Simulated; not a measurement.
BaCu₂S₂ (I4/mmm) from a database of computed structures at its r2SCAN geometry, run at 4 levels of theory. Non-magnetic throughout; all numbers are computed.

The LDA input:
```yaml
crystal:
  lattice:
    - [-1.9440955523, 1.9440955523, 6.3205114256]
    - [1.9440955523, -1.9440955523, 6.3205114256]
    - [1.9440955523, 1.9440955523, -6.3205114256]
  atoms:
    - { symbol: Ba, position: [0.0, 0.0, 0.0] }
    - { symbol: Cu, position: [0.75, 0.25, 0.5] }
    - { symbol: Cu, position: [0.25, 0.75, 0.5] }
    - { symbol: S, position: [0.6401573306, 0.6401573306, 0.0] }
    - { symbol: S, position: [0.3598426694, 0.3598426694, 0.0] }
kpoints:
  mp_grid: { grid: [10, 10, 10] }
  band_path:
    path:
      - [0.0, 0.0, 0.0]
      - [0.0, 0.0, 0.5]
      - [0.25, 0.25, 0.25]
      - [0.0, 0.5, 0.0]
      - [0.5, 0.5, -0.5]
      - [0.2736521585, 0.7263478415, -0.2736521585]
      - [-0.2736521585, 0.2736521585, 0.2736521585]
      - [-0.047304317, 0.047304317, 0.5]
      - [0.5, 0.5, -0.047304317]
    npoints: 1
hamiltonian:
  xc: lda
scf:
  occupations: { method: fixed }
  n_extra_bands: 5
output:
  forces: true
  stress: true
  eigenvalues: true
```

Main results, then, where recorded, the levels near the gap in eV from the Fermi energy (columns number the bands from 0), one row a point of the path (Γ, X, P, N, M, S, S₀, R, G):
```
Crystal: 5 atoms, lattice volume = 95.554 Å³
Symmetry: 16 space group operations
Space group: I4/mmm (ITA 139)
```
```
Basis set: ecut = 420 eV, 1905 PW (Γ), FFT grids on a1+a3, a2+a3, a3
k-points: 102 of 1000
SCF 1 converged in 8 iterations: F = -20635.096021 eV  dr2 = 5.75e-9
Free energy (F): -20635.096021 eV
Fermi energy:    10.799743 eV
--- Forces (eV/Å), atoms counted from 1 ---
  atom   1  Ba      0.00000      0.00000      0.00000
  atom   2  Cu      0.00000      0.00000      0.00000
  atom   3  Cu      0.00000      0.00000      0.00000
  atom   4  S       0.00000      0.00000      0.23487
  atom   5  S       0.00000      0.00000    -0.23487
--- Stress (GPa, compression-positive) ---
       -5.817336       0.000000       0.000000
        0.000000      -5.817336       0.000000
        0.000000       0.000000      -5.960637
  P = ⅓ Tr σ = -5.8651 GPa (-58.651 kbar)
```
```tsv
band_25	band_26	band_27	band_28	band_29	band_30	band_31	band_32
-1.590	-1.283	-0.075	0.000	0.000	0.431	1.295	3.173
-1.943	-1.943	-1.792	-1.168	-1.097	2.188	3.320	4.376
-1.943	-1.922	-1.922	-1.124	-1.124	2.868	3.034	3.736
-2.190	-0.828	-0.808	-0.795	-0.413	1.369	2.394	3.467
-1.472	-1.472	-1.283	-0.097	-0.097	0.616	1.995	3.249
-2.145	-1.040	-0.830	-0.479	-0.330	1.159	2.057	3.435
-2.145	-1.040	-0.830	-0.479	-0.330	1.159	2.057	3.435
-1.946	-1.890	-1.777	-1.136	-1.096	2.295	3.433	4.323
-1.946	-1.890	-1.777	-1.136	-1.096	2.295	3.433	4.323
```

LDA gives a direct gap of 0.43 eV at Γ.

**Question.** In the first input these blocks are replaced (the band path and keys that only write files left aside):
```yaml
hamiltonian:
  xc: pbe
scf:
  occupations: { method: fermi_dirac, width: 0.02 }
  n_extra_bands: 10
magnetization:
  noncollinear: true
  spin_orbit: true
```
What comes out?

**Answer.**
```
Basis set: ecut = 420 eV, 1905 PW (Γ), FFT grids on a1+a3, a2+a3, a3
k-points: 102 of 1000
SCF 1 converged in 12 iterations: F = -21014.193221 eV  dr2 = 6.30e-8
Free energy (F): -21014.193221 eV
Fermi energy:    11.415123 eV
--- Forces (eV/Å), atoms counted from 1 ---
  atom   1  Ba      0.00000      0.00000      0.00000
  atom   2  Cu      0.00000      0.00000      0.00000
  atom   3  Cu      0.00000      0.00000      0.00000
  atom   4  S       0.00000      0.00000    -0.18980
  atom   5  S       0.00000      0.00000      0.18980
--- Stress (GPa, compression-positive) ---
        1.311905       0.000000       0.000000
        0.000000       1.311905       0.000000
        0.000000       0.000000       0.751387
  P = ⅓ Tr σ = 1.1251 GPa (11.251 kbar)
```
```tsv
band_50	band_51	band_52	band_53	band_54	band_55	band_56	band_57	band_58	band_59	band_60	band_61	band_62	band_63	band_64	band_65
-1.723	-1.723	-1.489	-1.489	-0.361	-0.361	-0.277	-0.277	-0.276	-0.276	0.244	0.244	1.147	1.147	2.990	2.990
-2.133	-2.133	-2.103	-2.103	-1.993	-1.993	-1.366	-1.366	-1.293	-1.293	1.973	1.973	3.100	3.100	4.123	4.123
-2.154	-2.154	-2.089	-2.089	-2.066	-2.066	-1.335	-1.335	-1.310	-1.310	2.640	2.640	2.805	2.805	3.503	3.503
-2.340	-2.340	-1.100	-1.100	-1.073	-1.073	-0.981	-0.981	-0.670	-0.670	1.172	1.172	2.180	2.180	3.268	3.268
-1.713	-1.713	-1.621	-1.621	-1.476	-1.476	-0.385	-0.385	-0.350	-0.350	0.432	0.432	1.782	1.782	3.027	3.027
-2.308	-2.308	-1.275	-1.275	-1.072	-1.072	-0.736	-0.736	-0.590	-0.590	0.976	0.976	1.847	1.847	3.241	3.241
-2.308	-2.308	-1.275	-1.275	-1.072	-1.072	-0.736	-0.736	-0.590	-0.590	0.976	0.976	1.847	1.847	3.241	3.241
-2.124	-2.124	-2.073	-2.073	-1.980	-1.980	-1.340	-1.340	-1.290	-1.290	2.076	2.076	3.211	3.211	4.080	4.080
-2.124	-2.124	-2.073	-2.073	-1.980	-1.980	-1.340	-1.340	-1.290	-1.290	2.076	2.076	3.211	3.211	4.080	4.080
```
The PBE+SOC gap is direct at Γ: 0.52 eV. With the atoms held, the mean pressure is +1.13 GPa (compression positive).

**Question.** In the first input these blocks are replaced (the band path and keys that only write files left aside):
```yaml
kpoints:
  mp_grid: { grid: [6, 6, 6] }
hamiltonian:
  xc: hse06
```
What comes out?

**Answer.**
```
Basis set: ecut = 420 eV, 1905 PW (Γ), FFT grids on a1+a3, a2+a3, a3
k-points: 30 of 216
SCF 1 stopped early in 5 iterations: F = -21008.685297 eV  dr2 = 1.23e-5
Exchange kernel: α = 0.2500, screened, ω = 0.2079 Å⁻¹, Wigner–Seitz truncation, v(0) = 1046.7751 eV·Å³, q-mesh 6×6×6
SCF 2 stopped early in 8 iterations: F = -21013.325100 eV  dr2 = 7.95e-6
hybrid outer 1: dexx = +3.992e-2 eV, tail = 1.90e-4 eV
SCF 3 converged in 8 iterations: F = -21013.324682 eV  dr2 = 5.25e-10
hybrid outer 2: dexx = +1.965e-6 eV, tail = 1.29e-7 eV, Δε = 9.44e-3 eV, ΔF = 4.52e-4 eV/Å
SCF 4 converged in 2 iterations: F = -21013.324682 eV  dr2 = 5.78e-10
hybrid outer 3: dexx = +2.491e-9 eV, tail = 2.35e-9 eV, Δε = 2.35e-4 eV, ΔF = 1.36e-4 eV/Å
Free energy (F): -21013.324682 eV
Fermi energy:    10.393654 eV
--- Forces (eV/Å), atoms counted from 1 ---
  atom   1  Ba      0.00000      0.00000      0.00000
  atom   2  Cu      0.00000      0.00000      0.00000
  atom   3  Cu      0.00000      0.00000      0.00000
  atom   4  S       0.00000      0.00000    -0.27434
  atom   5  S       0.00000      0.00000      0.27434
--- Stress (GPa, compression-positive) ---
        1.345972       0.000000       0.000000
        0.000000       1.345972       0.000000
        0.000000       0.000000       0.851984
  P = ⅓ Tr σ = 1.1813 GPa (11.813 kbar)
```
```tsv
band_25	band_26	band_27	band_28	band_29	band_30	band_31	band_32
-2.001	-1.854	-0.026	-0.026	0.000	1.444	2.638	4.462
-2.536	-2.536	-2.226	-1.641	-1.538	3.234	4.617	5.811
-2.536	-2.404	-2.404	-1.577	-1.577	3.920	4.206	5.053
-2.779	-1.038	-0.954	-0.889	-0.533	2.419	3.584	4.801
-1.846	-1.846	-1.830	-0.141	-0.141	1.601	2.989	4.653
-2.723	-1.236	-1.015	-0.606	-0.427	2.214	3.288	4.846
-2.723	-1.236	-1.015	-0.606	-0.427	2.214	3.288	4.846
-2.539	-2.417	-2.209	-1.576	-1.537	3.344	4.733	5.743
-2.539	-2.417	-2.209	-1.576	-1.537	3.344	4.733	5.743
```
With HSE06 the gap is 1.44 eV and direct, at Γ. With the atoms held, the mean pressure is +1.2 GPa (compression positive). The stress of a hybrid is loosely converged here.

PBE0. Against the first input these blocks differ (the band path and keys that only write files left aside):
```yaml
kpoints:
  mp_grid: { grid: [6, 6, 6] }
hamiltonian:
  xc: pbe0
```

```
Basis set: ecut = 420 eV, 1905 PW (Γ), FFT grids on a1+a3, a2+a3, a3
k-points: 30 of 216
SCF 1 stopped early in 5 iterations: F = -21008.684636 eV  dr2 = 1.16e-5
SCF 2 stopped early in 9 iterations: F = -21012.892984 eV  dr2 = 8.00e-6
hybrid outer 1: dexx = +5.990e-2 eV, tail = 2.06e-4 eV
SCF 3 converged in 6 iterations: F = -21012.892820 eV  dr2 = 9.54e-10
hybrid outer 2: dexx = +3.261e-6 eV, tail = 1.79e-7 eV, Δε = 9.50e-3 eV, ΔF = 5.02e-3 eV/Å
SCF 4 converged in 3 iterations: F = -21012.892820 eV  dr2 = 7.35e-10
hybrid outer 3: dexx = +7.974e-9 eV, tail = 1.95e-9 eV, Δε = 2.09e-4 eV, ΔF = 2.79e-4 eV/Å
Free energy (F): -21012.892820 eV
Fermi energy:    10.037530 eV
--- Forces (eV/Å), atoms counted from 1 ---
  atom   1  Ba      0.00000      0.00000      0.00000
  atom   2  Cu      0.00000      0.00000      0.00000
  atom   3  Cu      0.00000      0.00000      0.00000
  atom   4  S       0.00000      0.00000    -0.27385
  atom   5  S       0.00000      0.00000      0.27385
--- Stress (GPa, compression-positive) ---
        1.268214       0.000000       0.000000
        0.000000       1.268214       0.000000
        0.000000       0.000000       0.781811
  P = ⅓ Tr σ = 1.1061 GPa (11.061 kbar)
```
```tsv
band_25	band_26	band_27	band_28	band_29	band_30	band_31	band_32
-2.039	-1.896	-0.025	-0.025	0.000	2.115	3.320	5.171
-2.585	-2.585	-2.265	-1.685	-1.578	3.937	5.334	6.541
-2.585	-2.450	-2.450	-1.618	-1.618	4.634	4.918	5.775
-2.829	-1.060	-0.979	-0.911	-0.540	3.113	4.285	5.513
-1.878	-1.877	-1.877	-0.150	-0.150	2.295	3.693	5.379
-2.772	-1.264	-1.039	-0.618	-0.433	2.897	3.989	5.562
-2.772	-1.264	-1.039	-0.618	-0.433	2.897	3.989	5.562
-2.588	-2.466	-2.249	-1.618	-1.577	4.048	5.451	6.471
-2.588	-2.466	-2.249	-1.618	-1.577	4.048	5.451	6.471
```

With PBE0 the gap is 2.11 eV and direct, at Γ. With the atoms held, the mean pressure is +1.1 GPa (compression positive). The stress of a hybrid is loosely converged here.

The hybrids run on coarser meshes, which limits their stresses and small splittings of levels.

Totals of different functionals, or with and without spin-orbit coupling, can't be compared.

Only the levels marked +SOC include spin-orbit coupling.

Timing: 7 timed runs behind this (inputs of 5 atoms) took 8.3 s to 4.9 min of wall time each (median 41 s), on 4 threads of Arm Neoverse V1. Of these: LDA single point, 8.3 s; PBE band structure, 9.6 s; PBE relaxation, 20 s; r2SCAN relaxation, 41 s; PBE0 single point, 4.8 min; HSE06 single point, 4.9 min. Launch command: `dft run input.yaml --threads 4 --pin off --max-ram 5529MiB --backend cpu --events-out ev --progress --plain --runs-dir out`. This isn't a like-for-like benchmark. The hosts were shared with other jobs. The program was a development build.
